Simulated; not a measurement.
# Lu2CCl2 (R-3m): topological invariants

Aim: the topological invariants of the filled bands of Lu2CCl2 (R-3m), with spin–orbit coupling, and how they respond to volume.

Method: DFT PBE with spin–orbit coupling, plane waves, PAW.

2 further runs of the same task are left out: 2 set aside as unsound or not needed.

## (1) The structure to begin with

It takes space group R-3m (No. 166, trigonal). Conventional cell: a = 3.587 Å, b = 3.587 Å, c = 27.458 Å, α = 90.00°, β = 90.00°, γ = 120.00°. Around C (site symmetry -3m) lie 6 Lu at 2.44 Å. Around Cl (site symmetry 3m) lie 3 Lu at 2.69 Å. Lu (site symmetry 3m) has 3 C at 2.44 Å and 3 Cl at 2.69 Å as nearest neighbours.

As a file:

```xyz
5
Lattice="1.7934 1.0354 9.1526 -1.7934 1.0354 9.1526 0.0000 -2.0709 9.1526" Properties=species:S:1:pos:R:3 pbc="T T T"
C     0.0000    0.0000   13.7289
Cl    0.0000    0.0000   19.8738
Cl    0.0000    0.0000    7.5840
Lu    0.0000    0.0000    3.2880
Lu    0.0000    0.0000   24.1698
```

The cell is the database one, not relaxed. At PBE, without spin–orbit coupling, an earlier run found 2.00 GPa for this cell of 20.395 Å³/atom (10×10×10 mesh), mesh gap 0.91 eV.

## (2) Spin-orbit coupling: topological invariants

The input, input.yaml:

```yaml
crystal:
  lattice:
    - [1.7934108091, 1.0354262134, 9.1525977694]
    - [-1.7934108091, 1.0354262134, 9.1525977694]
    - [0.0, -2.0708524268, 9.1525977694]
  atoms:
    - { symbol: C, position: [0.5, 0.5, 0.5] }
    - { symbol: Cl, position: [0.72379356, 0.72379356, 0.72379356] }
    - { symbol: Cl, position: [0.27620644, 0.27620644, 0.27620644] }
    - { symbol: Lu, position: [0.11974589, 0.11974589, 0.11974589] }
    - { symbol: Lu, position: [0.88025411, 0.88025411, 0.88025411] }
basis:
  ecutwfc: 420
  ecutrho_ratio: 4
kpoints:
  mp_grid: { grid: [6, 6, 6] }
hamiltonian:
  xc: pbe
scf:
  occupations: { method: gaussian, width: 0.05 }
output:
  forces: true
  stress: true
  eigenvalues: true
  populations: true
  hubbard: { sites: [{ species: Lu, l: f }] }
  topological_invariants: true
magnetization:
  noncollinear: true
  spin_orbit: true
```

On the command line:

```
$ dft run input.yaml --threads 8 --pin off --max-ram 15360MiB --backend cpu --events-out ev --progress --plain --runs-dir out
```

Output:

```text
Warning: RAYON_NUM_THREADS=8 ignored (pool sized by the plan → 8); use --threads N
basis.fft_grid_basis auto: the FFT boxes are laid along the combinations [[1, 0, -1], [0, 1, -1], [0, 0, 1]] of the cell's own vectors, 3.587, 3.587 and 9.384 Å long. The dense box has 24×24×64 points. Along the cell's own vectors, as sized, it would have 64×64×64, 7.11 times as many. Of the 12 symmetry operations that the crystal satisfies within crystal.symmetry.tolerance (time reversal apart; of a slab, those that keep its plane) the dense box along the cell's own vectors carries 12, and the one as laid loses 8 of those. basis.fft_grid_basis: typed keeps the cell's own vectors: state it where this run's energies or levels are differenced outside the engine with another run's, or held beside a run that keeps those vectors.
Lu: projections on atomic orbitals take those of the free atom [Kr 4d10] 4f14 5s2 5p6 5d1 6s2, of charge +0.00 (hamiltonian.pseudopotentials.projection_atoms); the dataset's partial waves leave at most 6.8e-7 of an orbital's norm unspanned inside its sphere
band count auto-derived: 102 (N_el = 68.0; filled up to band 68; 82 without output.topological_invariants, output.pair_interaction, output.eigenstates.de_dk, output.active_space.bands or, under a hybrid functional, output.transmission)
Engine: dft, aarch64-unknown-linux-gnu
Pseudopotentials: kind: paw_fr
Pseudopotential: C, paw_fr, valence charge 4, recommended cutoff 420 eV (normal), C.paw#standard-fr
Pseudopotential: Cl, paw_fr, valence charge 7, recommended cutoff 420 eV (normal), Cl.paw#standard-fr
Pseudopotential: Lu, paw_fr, valence charge 25, recommended cutoff 420 eV (normal), Lu.paw#standard-fr
Functional definition: PBE
  parameter kappa = 0.804
  parameter beta = 0.06672455060314922
  exchange = pbe_x(kappa = kappa, mu = beta*pi^2/3)
  correlation = pbe_c(beta = beta)
non-collinear run that drives no moment, with spin-orbit: no starting moment large enough to seed its density (crystal.atoms[].spin), no starting occupations that ask for one, no magnetisation constraint and no magnetic field, so the semilocal B_xc is pinned to zero
Crystal: 5 atoms, lattice volume = 101.975 Å³
Basis set: ecut = 420 eV, 1957 PW (Γ), FFT grids on a1−a3, a2−a3, a3, exchange–correlation on 48×48×128 points (8 copies of the dense FFT grid, shifted against one another)
Bands: 102, of which v1, the nominal top of the filled ones, is band 68 counted from 1 (67 counted from 0)
Symmetry: 12 space group operations + 12 with time reversal
Magnetic group: BNS 166.98 (UNI 1328), of the structure as read, at distance tolerance 4.7e-5 Å
k-points: 32 of 216
Projection manifold: j_resolved (fully-relativistic pseudo-atomic orbitals)
Non-local potential: C, projectors of the file, l = 0: 2, l = 1: 4, l = 2: 2
Non-local potential: Cl, projectors of the file, l = 0: 2, l = 1: 4, l = 2: 4
Non-local potential: Lu, projectors of the file, l = 0: 3, l = 1: 4, l = 2: 4, l = 3: 6
PAW form: soft (Blöchl's): semilocal exchange-correlation on the pseudo side does not see the compensation charge
PAW one-centre angular grid: C, 110 points (default); XC on 64 Gauss nodes
PAW one-centre angular grid: Cl, 110 points (default); XC on 64 Gauss nodes
PAW one-centre angular grid: Lu, 590 points (default); XC on 64 Gauss nodes
Initial density: superposition of atomic densities (chi_scale 0.1, normalization cell, long waves of neutral atoms (reshape's long-wave potential 2.06 eV rms, cloud 2.89 Å wide))
Initial wavefunctions: pseudopotential atomic-orbital guess
Functional: x = pbe(κ = 0.804, μ = 0.2195149727645171), c = pbe(β = 0.06672455060314922)
SCF iter   1: F=—  HF=-31936.454225 eV  |F-HF|=—  |Δ(HF+E_count)|=         —  Δρ=1.79e-1  dr2=2.18e2  dr2_m=0.00e0 (ungated)  ethr=3.10e-3  |M|=0.00e0 ∫|m|=0.00e0 μB  |m|>n=0.0e0 m-floor=0.0e0 τ_xc=0.0e0  β_m=0.30  ⟨swp⟩=7.2  Hψ=9285  notcnv=0  defer=300
preconditioner: auto → Kerker (q_TF=auto, 2.550 Å⁻¹)  [metal: Δε(μ)=0.036 eV  Ē_g=15.775 eV  σ=0.050 eV  W_gap=0.37  n_scr=30 (ndim 8)  ℏωp=28.5 eV  f_vac=0.115  D(μ)=2.18/eV (n_scr^D=4)]
spin=Noncollinear: Kerker preconditioning applied to the charge; magnetization (m_x, m_y, m_z) channels mix plain (no charge-response kernel on spin).
SCF iter   2: F=—  HF=-31925.009229 eV  |F-HF|=—  |Δ(HF+E_count)|=    1.14e1  Δρ=8.40e-2  dr2=6.06e1  dr2_m=0.00e0 (ungated)  ethr=3.10e-3  |M|=0.00e0 ∫|m|=0.00e0 μB  |m|>n=0.0e0 m-floor=0.0e0 τ_xc=0.0e0  β_m=0.42  ⟨swp⟩=3.9  Hψ=3267  notcnv=0  defer=904
SCF iter   3: F=—  HF=-31920.152834 eV  |F-HF|=—  |Δ(HF+E_count)|=    4.86e0  Δρ=3.84e-2  dr2=1.62e1  dr2_m=0.00e0 (ungated)  ethr=3.10e-3  |M|=0.00e0 ∫|m|=0.00e0 μB  |m|>n=0.0e0 m-floor=0.0e0 τ_xc=0.0e0  β_m=0.42  ⟨swp⟩=3.7  Hψ=2853  notcnv=0  defer=926
SCF iter   4: F=—  HF=-31918.735805 eV  |F-HF|=—  |Δ(HF+E_count)|=    1.42e0  Δρ=2.79e-2  dr2=8.30e0  dr2_m=0.00e0 (ungated)  ethr=3.10e-3  |M|=0.00e0 ∫|m|=0.00e0 μB  |m|>n=0.0e0 m-floor=0.0e0 τ_xc=0.0e0  β_m=0.57  ⟨swp⟩=3.9  Hψ=2871  notcnv=0  defer=894
SCF iter   5: F=—  HF=-31917.247632 eV  |F-HF|=—  |Δ(HF+E_count)|=    1.49e0  Δρ=1.96e-2  dr2=1.96e0  dr2_m=0.00e0 (ungated)  ethr=3.10e-3  |M|=0.00e0 ∫|m|=0.00e0 μB  |m|>n=0.0e0 m-floor=0.0e0 τ_xc=0.0e0  β_m=0.65  ⟨swp⟩=4.3  Hψ=2926  notcnv=0  defer=912
SCF iter   6: F=—  HF=-31916.807468 eV  |F-HF|=—  |Δ(HF+E_count)|=   4.40e-1  Δρ=1.09e-2  dr2=6.93e-1  dr2_m=0.00e0 (ungated)  ethr=2.88e-3  |M|=0.00e0 ∫|m|=0.00e0 μB  |m|>n=0.0e0 m-floor=0.0e0 τ_xc=0.0e0  β_m=0.82  ⟨swp⟩=4.5  Hψ=3130  notcnv=0  defer=910
SCF iter   7: F=—  HF=-31916.752925 eV  |F-HF|=—  |Δ(HF+E_count)|=   5.45e-2  Δρ=5.93e-3  dr2=2.40e-1  dr2_m=0.00e0 (ungated)  ethr=1.02e-3  |M|=0.00e0 ∫|m|=0.00e0 μB  |m|>n=0.0e0 m-floor=0.0e0 τ_xc=0.0e0  β_m=0.91  ⟨swp⟩=4.2  Hψ=2088  notcnv=0  defer=910
SCF iter   8: F=—  HF=-31916.733607 eV  |F-HF|=—  |Δ(HF+E_count)|=   1.93e-2  Δρ=3.04e-3  dr2=5.33e-2  dr2_m=0.00e0 (ungated)  ethr=3.53e-4  |M|=0.00e0 ∫|m|=0.00e0 μB  |m|>n=0.0e0 m-floor=0.0e0 τ_xc=0.0e0  β_m=0.95  ⟨swp⟩=4.3  Hψ=2761  notcnv=0  defer=908
SCF iter   9: F=—  HF=-31916.729389 eV  |F-HF|=—  |Δ(HF+E_count)|=   4.22e-3  Δρ=1.44e-3  dr2=1.37e-2  dr2_m=0.00e0 (ungated)  ethr=7.83e-5  |M|=0.00e0 ∫|m|=0.00e0 μB  |m|>n=0.0e0 m-floor=0.0e0 τ_xc=0.0e0  β_m=0.98  ⟨swp⟩=2.9  Hψ=2298  notcnv=0  defer=908
SCF iter  10: F=—  HF=-31916.726976 eV  |F-HF|=—  |Δ(HF+E_count)|=   2.41e-3  Δρ=5.72e-4  dr2=7.77e-4  dr2_m=0.00e0 (ungated)  ethr=2.02e-5  |M|=0.00e0 ∫|m|=0.00e0 μB  |m|>n=0.0e0 m-floor=0.0e0 τ_xc=0.0e0  β_m=0.99  ⟨swp⟩=2.8  Hψ=2495  notcnv=0  defer=908
SCF iter  11: F=—  HF=-31916.727106 eV  |F-HF|=—  |Δ(HF+E_count)|=   1.30e-4  Δρ=2.86e-4  dr2=7.00e-5  dr2_m=0.00e0 (ungated)  ethr=1.14e-6  |M|=0.00e0 ∫|m|=0.00e0 μB  |m|>n=0.0e0 m-floor=0.0e0 τ_xc=0.0e0  β_m=0.99  ⟨swp⟩=2.1  Hψ=2887  notcnv=0  defer=908
SCF iter  12: F=—  HF=-31916.727253 eV  |F-HF|=—  |Δ(HF+E_count)|=   1.48e-4  Δρ=9.84e-5  dr2=7.94e-6  dr2_m=0.00e0 (ungated)  ethr=1.03e-7  |M|=0.00e0 ∫|m|=0.00e0 μB  |m|>n=0.0e0 m-floor=0.0e0 τ_xc=0.0e0  β_m=0.96  ⟨swp⟩=3.1  Hψ=2830  notcnv=0  defer=908
SCF iter  13: F=—  HF=-31916.727257 eV  |F-HF|=—  |Δ(HF+E_count)|=   3.71e-6  Δρ=5.31e-5  dr2=2.20e-6  dr2_m=0.00e0 (ungated)  ethr=1.17e-8  |M|=0.00e0 ∫|m|=0.00e0 μB  |m|>n=0.0e0 m-floor=0.0e0 τ_xc=0.0e0  β_m=0.98  ⟨swp⟩=2.7  Hψ=2705  notcnv=0  defer=908
SCF iter  14: F=—  HF=-31916.727258 eV  |F-HF|=—  |Δ(HF+E_count)|=   6.95e-7  Δρ=1.69e-5  dr2=2.98e-7  dr2_m=0.00e0 (ungated)  ethr=3.24e-9  |M|=0.00e0 ∫|m|=0.00e0 μB  |m|>n=0.0e0 m-floor=0.0e0 τ_xc=0.0e0  β_m=0.86  ⟨swp⟩=2.0  Hψ=2229  notcnv=0  defer=908
SCF iter  15: F=-31916.727258 eV  HF=-31916.727258 eV  |F-HF|=2.01e-8  |Δ(HF+E_count)|=   1.25e-9  Δρ=5.57e-6  dr2=3.58e-8  dr2_m=0.00e0 (ungated)  ethr=1.47e-10  |M|=0.00e0 ∫|m|=0.00e0 μB  |m|>n=0.0e0 m-floor=0.0e0 τ_xc=0.0e0  ⟨swp⟩=18.3  Hψ=15710  notcnv=0
Converged-ψ floor refinement (derivative, response, wavefunction or occupation consumer): ⟨swp⟩=7.9  Hψ=14676  notcnv=0
SCF 1 converged in 15 iterations: F = -31916.727258 eV  dr2 = 3.58e-8
NSCF: frozen V_eff on 28 k-points
SCF converged after 15 iterations
Magnetization: |M| = 0.0000 μB,  M = (+0.0000, +0.0000, +0.0000) μB
Absolute magnetization: 0.0000 μB (∫|m|)
  site 0: m = (+0.0000, +0.0000, +0.0000) μB, |m| = 0.0000 μB  (R = 1.01 Å)
  site 1: m = (+0.0000, +0.0000, +0.0000) μB, |m| = 0.0000 μB  (R = 1.11 Å)
  site 2: m = (+0.0000, +0.0000, +0.0000) μB, |m| = 0.0000 μB  (R = 1.11 Å)
  site 3: m = (+0.0000, +0.0000, +0.0000) μB, |m| = 0.0000 μB  (R = 1.01 Å)
  site 4: m = (+0.0000, +0.0000, +0.0000) μB, |m| = 0.0000 μB  (R = 1.01 Å)
Free energy (F): -31916.727258 eV
Harris-Foulkes:  -31916.727258 eV  (|F-HF|=2.01e-8)
Internal energy: -31916.727258 eV  (E = F + TS)
E sigma→0 (E₀):  -31916.727258 eV
Fermi energy:    10.225463 eV
--- Per-component energies (eV) ---
  E_band       = -90.830143
  E_kinetic    = 1254.097957
  E_local      = -19357.176729  (includes V_loc(G=0)·N_el)
  E_nonlocal   = 1231.946880
  E_hartree    = 8450.045514
  E_xc         = -702.328520
  E_vxc        = -825.240455  (∫ρ·V_xc dr)
  E_paw        = -16199.292521  (= ΣΔE_a)
  E_vpaw       = 705.441655  (= ΣTr[D̂ρ^β])
  E_aug_tail   = 0.000233  (compensation charges beyond the density's cutoff)
  E_ewald      = -6594.020071
  E_smearing   = -0.000000  (= −TS)
  E_closure    = 0.000000  (closes the sum)
  Σ components = -31916.727258   (vs F -31916.727258, Δ=0.00e0)
--- Forces (eV/Å), atoms counted from 1 ---
  atom   1  C      0.00000000     0.00000000     0.00000000
  atom   2  Cl     0.00000000    -0.00000000    -0.09386524
  atom   3  Cl     0.00000000     0.00000000     0.09386524
  atom   4  Lu    -0.00000000     0.00000000     0.05661497
  atom   5  Lu     0.00000000    -0.00000000    -0.05661497
  max |Σ_I F_I| component: 1.39e-17 eV/Å
--- Stress (GPa, compression-positive) ---
        1.661384       0.000000       0.000000
        0.000000       1.661384      -0.000000
        0.000000      -0.000000       2.094445
  P = ⅓ Tr σ = 1.8057 GPa (18.057 kbar)
--- Band table (eV; the first three rows and the last of 32) ---
  k-point 0: bands = ["-44.9051", "-44.9051", "-44.8776", "-44.8776", "-20.6402", "-20.6402", "-20.5385", "-20.5385", "-14.0213", "-14.0213", "-13.6969", "-13.6969", "-13.6893", "-13.6893", "-13.6182", "-13.6182", "-6.0082", "-6.0082", "-5.8083", "-5.8083", "0.8961", "0.8961", "5.0761", "5.0761", "5.1520", "5.1520", "5.4302", "5.4302", "5.4478", "5.4478", "5.4489", "5.4489", "5.4948", "5.4948", "5.4968", "5.4968", "5.7009", "5.7009", "6.5862", "6.5862", "6.6118", "6.6118", "6.7418", "6.7418", "6.7508", "6.7508", "6.9530", "6.9530", "6.9951", "6.9951", "7.0112", "7.0112", "7.0450", "7.0450", "7.0687", "7.0687", "7.1209", "7.1209", "7.2382", "7.2382", "7.3071", "7.3071", "8.9496", "8.9496", "9.7683", "9.7683", "9.7850", "9.7850", "12.9524", "12.9524", "13.0103", "13.0103", "13.3420", "13.3420", "13.9111", "13.9111", "13.9958", "13.9958", "15.1229", "15.1229", "15.1358", "15.1358", "15.1959", "15.1959", "15.2233", "15.2233", "16.0539", "16.0539", "17.1149", "17.1149", "18.2529", "18.2529", "18.3174", "18.3174", "18.9941", "18.9941", "20.3765", "20.3765", "20.6954", "20.6954", "21.2519", "21.2519"]
  k-point 1: bands = ["-44.9003", "-44.9003", "-44.8760", "-44.8760", "-20.6488", "-20.6488", "-20.5605", "-20.5605", "-14.0137", "-14.0137", "-13.7939", "-13.7939", "-13.7052", "-13.7052", "-13.6567", "-13.6567", "-5.8944", "-5.8944", "-5.7227", "-5.7227", "1.1182", "1.1182", "5.0272", "5.0272", "5.3617", "5.3617", "5.4180", "5.4180", "5.4312", "5.4312", "5.4740", "5.4740", "5.4940", "5.4940", "5.5257", "5.5257", "5.6254", "5.6254", "6.2106", "6.2106", "6.3463", "6.3463", "6.5812", "6.5812", "6.6846", "6.6846", "6.9397", "6.9397", "6.9956", "6.9956", "6.9994", "6.9994", "7.0174", "7.0174", "7.0846", "7.0846", "7.1262", "7.1262", "7.1546", "7.1546", "7.2521", "7.2521", "8.8929", "8.8929", "9.0543", "9.0543", "9.6584", "9.6584", "12.1503", "12.1503", "13.4387", "13.4387", "13.6098", "13.6098", "14.6143", "14.6143", "14.8303", "14.8303", "15.2232", "15.2232", "15.3467", "15.3467", "15.6389", "15.6389", "15.8017", "15.8017", "16.7357", "16.7357", "17.6552", "17.6552", "18.1289", "18.1289", "18.2403", "18.2403", "19.0652", "19.0652", "19.8846", "19.8846", "20.9544", "20.9544", "21.4248", "21.4248"]
  k-point 2: bands = ["-44.8896", "-44.8896", "-44.8737", "-44.8737", "-20.6633", "-20.6633", "-20.6078", "-20.6078", "-14.0177", "-14.0177", "-13.9366", "-13.9366", "-13.8106", "-13.8106", "-13.6773", "-13.6773", "-5.6652", "-5.6652", "-5.5586", "-5.5586", "1.5753", "1.5753", "5.0024", "5.0024", "5.0834", "5.0834", "5.3722", "5.3722", "5.4395", "5.4395", "5.4632", "5.4632", "5.4935", "5.4935", "5.4993", "5.4993", "5.5501", "5.5501", "5.6506", "5.6506", "6.0301", "6.0301", "6.4188", "6.4188", "6.5505", "6.5505", "6.9430", "6.9430", "6.9975", "6.9975", "7.0062", "7.0062", "7.0308", "7.0308", "7.0454", "7.0454", "7.0660", "7.0660", "7.0931", "7.0931", "7.1804", "7.1804", "8.3459", "8.3459", "8.9791", "8.9791", "9.6245", "9.6245", "11.0995", "11.0995", "14.1391", "14.1391", "14.5096", "14.5096", "14.9162", "14.9162", "15.3319", "15.3319", "16.0466", "16.0466", "16.4321", "16.4321", "16.6284", "16.6284", "16.9259", "16.9259", "17.0353", "17.0353", "17.8888", "17.8888", "18.2307", "18.2307", "18.3806", "18.3806", "19.6321", "19.6321", "20.2478", "20.2478", "20.8852", "20.8852", "21.3230", "21.3230"]
  k-point 31: bands = ["-44.9051", "-44.9051", "-44.8776", "-44.8776", "-20.6402", "-20.6402", "-20.5386", "-20.5386", "-14.0210", "-14.0210", "-13.6973", "-13.6973", "-13.6893", "-13.6893", "-13.6182", "-13.6182", "-5.9613", "-5.9613", "-5.8581", "-5.8581", "0.9265", "0.9265", "4.5541", "4.5541", "5.3757", "5.3757", "5.4291", "5.4291", "5.4466", "5.4466", "5.4505", "5.4505", "5.4946", "5.4946", "5.4969", "5.4969", "6.1486", "6.1486", "6.5494", "6.5494", "6.6827", "6.6827", "6.7102", "6.7102", "6.7713", "6.7713", "6.9344", "6.9344", "6.9943", "6.9943", "7.0117", "7.0117", "7.0352", "7.0352", "7.0581", "7.0581", "7.2046", "7.2046", "7.2686", "7.2686", "7.3425", "7.3425", "8.4930", "8.4930", "9.7482", "9.7482", "9.7672", "9.7672", "12.9424", "12.9424", "13.0064", "13.0064", "13.3552", "13.3552", "13.9132", "13.9132", "14.8695", "14.8695", "15.2222", "15.2222", "15.2251", "15.2251", "15.2331", "15.2331", "15.2492", "15.2492", "15.8984", "15.8984", "15.9622", "15.9622", "18.0178", "18.0178", "18.0811", "18.0811", "19.6684", "19.6684", "20.1358", "20.1358", "20.3726", "20.3726", "22.0726", "22.0726"]
--- Löwdin populations: 5 sites ---
  site symbol       q [e]
     0      C      4.8116
     1     Cl      7.1714
     2     Cl      7.1714
     3     Lu     24.3550
     4     Lu     24.3550
  spilling = 0.001993 (of n_electrons = 68.000000)
--- Occupation matrices: 2 shells (Löwdin-built; ε = 2.00e-2, provisional) ---
  Lu3 f_4F: site group C3v (3m)
  Lu3 f_4F spinor Tr n = 13.9846  λ = 0.998 0.998 0.999 0.999 0.999 0.999 0.999 0.999 0.999 0.999 0.999 0.999 0.999 0.999  [14× z3 0.14 E1/2(0.71)]
  Lu4 f_4F: site group C3v (3m)
  Lu4 f_4F spinor Tr n = 13.9846  λ = 0.998 0.998 0.999 0.999 0.999 0.999 0.999 0.999 0.999 0.999 0.999 0.999 0.999 0.999  [14× z3 0.14 E1/2(0.71)]
  Tr n, λ and their labels are of the run-group-symmetrised matrices; stabiliser: 24 of 24 elements of G0×{1,Θ} (closed), max defect 1.1e-14 at τ = 4.2e-3
--- Topological invariants of the lowest 68 bands, as many as the electrons (of this functional, at the state reached) ---
  Z2 = 0;(000), z4 = 0
  bands 68 and 69 are separated throughout the zone, as estimated from the states at the SCF's k-points
  smallest direct gap kept (no minimum is searched for): 0.9973 eV, known to 8.5e-4 eV, at k = (0.0000, 0.0000, -0.5000) in reciprocal vectors
  plane       ν
  k1 = 0      0
  k1 = 1/2    0
  k2 = 0      0
  k2 = 1/2    0
  k3 = 0      0
  k3 = 1/2    0
```

Run time: 2.6 min. Hardware: 8 threads of Arm Neoverse V2, shared host; peak memory 1.7 GiB.

In short: volume 20.395 Å³/atom, pressure 1.81 GPa, gap on the mesh 0.88 eV.

Invariants of the lowest 68 bands, plane by plane:

| axis | plane | result | index |
| --- | --- | --- | --- |
| b1 | centre | z2 | 0 |
| b1 | face | z2 | 0 |
| b2 | centre | z2 | 0 |
| b2 | face | z2 | 0 |
| b3 | centre | z2 | 0 |
| b3 | face | z2 | 0 |

Odd-parity bands at the invariant momenta: (0.00, 0.00, 0.00) 36; (0.00, 0.00, 0.50) 32; (0.00, 0.50, 0.00) 32; (0.00, 0.50, 0.50) 36; (0.50, 0.00, 0.00) 32; (0.50, 0.00, 0.50) 36; (0.50, 0.50, 0.00) 36; (0.50, 0.50, 0.50) 32.

(Continued in part 2 of 3.)
